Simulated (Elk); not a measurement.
Here is an Elk 11.2.3 (patched build) calculation.

The input elk.in:

```
tasks
  0
  21

xctype
  100 208 12

rgkmax
  8.0

gmaxvr
  14.0

lmaxapw
  9

lmaxo
  8

nrmtscf
  1.5

nempty
  8

epsengy
  1e-05

maxscl
  120

stype
  3

swidth
  0.001837466

mixtype
  1

beta0
  0.15

metagga
  .true.

plot1d
  10 80
  0.0 0.0 0.0
  0.5 0.0 0.5
  0.5 0.25 0.75
  0.375 0.375 0.75
  0.0 0.0 0.0
  0.5 0.5 0.5
  0.625 0.25 0.625
  0.5 0.25 0.75
  0.5 0.5 0.5
  0.375 0.375 0.75

sppath
  './'

avec
  0.00000000000 5.95424355978 5.95424355978
  5.95424355978 0.00000000000 5.95424355978
  5.95424355978 5.95424355978 0.00000000000

atoms
  2
  'Te.in'
  1
  0.5000000000 0.5000000000 0.5000000000   0.000 0.000 0.000
  'Sn.in'
  1
  0.0000000000 0.0000000000 0.0000000000   0.000 0.000 0.000

ngridk
  7 7 7
```

The input Te.in:

```
 'Te'                                       : spsymb
 'tellurium'                                : spname
  -52.0000                                  : spzn
   232600.5708                              : spmass
  0.277350E-06    2.6000    40.9670    600    : rminsp, rmt, rmaxsp, nrmt
  17                                        : nstsp
   1   0   1   2.00000  T                   : nsp, lsp, ksp, occsp, spcore
   2   0   1   2.00000  T
   2   1   1   2.00000  T
   2   1   2   4.00000  T
   3   0   1   2.00000  T
   3   1   1   2.00000  T
   3   1   2   4.00000  T
   3   2   2   4.00000  T
   3   2   3   6.00000  T
   4   0   1   2.00000  T
   4   1   1   2.00000  T
   4   1   2   4.00000  T
   4   2   2   4.00000  F
   4   2   3   6.00000  F
   5   0   1   2.00000  F
   5   1   1   2.00000  F
   5   1   2   2.00000  F
   1                                        : apword
    0.1500   0  F                           : apwe0, apwdm, apwve
   0                                        : nlx
   5                                        : nlorb
   0   2                                    : lorbl, lorbord
    0.1500   0  F                           : lorbe0, lorbdm, lorbve
    0.1500   1  F
   1   2                                    : lorbl, lorbord
    0.1500   0  F                           : lorbe0, lorbdm, lorbve
    0.1500   1  F
   2   2                                    : lorbl, lorbord
    0.1500   0  F                           : lorbe0, lorbdm, lorbve
    0.1500   1  F
   2   2                                    : lorbl, lorbord
    0.1500   0  F                           : lorbe0, lorbdm, lorbve
   -1.5022   0  T
   0   2                                    : lorbl, lorbord
    0.1500   0  F                           : lorbe0, lorbdm, lorbve
   -0.5594   0  T
```

File Sn.in:

```
 'Sn'                                       : spsymb
 'tin'                                      : spname
  -50.0000                                  : spzn
   216395.0922                              : spmass
  0.282843E-06    2.6000    49.2770    600    : rminsp, rmt, rmaxsp, nrmt
  17                                        : nstsp
   1   0   1   2.00000  T                   : nsp, lsp, ksp, occsp, spcore
   2   0   1   2.00000  T
   2   1   1   2.00000  T
   2   1   2   4.00000  T
   3   0   1   2.00000  T
   3   1   1   2.00000  T
   3   1   2   4.00000  T
   3   2   2   4.00000  T
   3   2   3   6.00000  T
   4   0   1   2.00000  T
   4   1   1   2.00000  F
   4   1   2   4.00000  F
   4   2   2   4.00000  F
   4   2   3   6.00000  F
   5   0   1   2.00000  F
   5   1   1   1.00000  F
   5   1   2   1.00000  F
   1                                        : apword
    0.1500   0  F                           : apwe0, apwdm, apwve
   0                                        : nlx
   5                                        : nlorb
   0   2                                    : lorbl, lorbord
    0.1500   0  F                           : lorbe0, lorbdm, lorbve
    0.1500   1  F
   1   2                                    : lorbl, lorbord
    0.1500   0  F                           : lorbe0, lorbdm, lorbve
    0.1500   1  F
   2   2                                    : lorbl, lorbord
    0.1500   0  F                           : lorbe0, lorbdm, lorbve
    0.1500   1  F
   1   2                                    : lorbl, lorbord
    0.1500   0  F                           : lorbe0, lorbdm, lorbve
   -3.1993   0  T
   2   2                                    : lorbl, lorbord
    0.1500   0  F                           : lorbe0, lorbdm, lorbve
   -0.9327   0  T
```

Potentials or basis: APW+lo.

Run with:

```sh
$ OMP_NUM_THREADS=2 elk
```

Problem. What does it give for the band gap along the path?

Solution. 0.13 eV, direct.

Levels at the corners of the path, in eV from the Fermi level:
| point | band 16 | band 17 | band 18 | band 19 | band 20 | band 21 |
| --- | --- | --- | --- | --- | --- | --- |
| Γ | -2.52 | -2.52 | -2.52 | 3.32 | 3.32 | 3.32 |
| X | -5.81 | -4.06 | -4.06 | 2.13 | 4.88 | 4.88 |
| W | -5.09 | -5.09 | -1.17 | 0.79 | 4.53 | 4.53 |
| K | -5.42 | -3.57 | -2.92 | 2.85 | 2.99 | 4.17 |
| Γ | -2.52 | -2.52 | -2.52 | 3.32 | 3.32 | 3.32 |
| L | -2.23 | -2.23 | -0.05 | 0.08 | 0.26 | 0.26 |
| U | -5.42 | -3.57 | -2.92 | 2.85 | 2.99 | 4.17 |
| W | -5.09 | -5.09 | -1.17 | 0.79 | 4.53 | 4.53 |
| L | -2.23 | -2.23 | -0.05 | 0.08 | 0.26 | 0.26 |
| K | -5.42 | -3.57 | -2.92 | 2.85 | 2.99 | 4.17 |

Caveat: this is a model potential without an energy functional, so only levels have meaning; this odd mesh misses L, where the gap lies, so gap, dielectric constants and Born charges aren't listed; spin-orbit coupling is left out, which moves the levels of the heavy elements; some core charge leaks from the spheres.

**Measured values to compare with.**

A printed reference work, textbook reports, for a bulk crystal of SnTe at 300 K: band gap 0.18 eV (direct).

Measured gap of SnTe: 0.18 eV (direct; 300 K; a printed reference work, textbook). This calculation gives 0.13 eV (-0.05 eV). Spin-orbit coupling on Sn, Te is left out. The value is that of TB-mBJ, without temperature or zero-point motion.

Timing: the TB-mBJ band structure behind this (2 atoms in its input) took 96 s of wall time on 2 threads of Arm Neoverse V1. The host was shared with other jobs, which can slow a run.
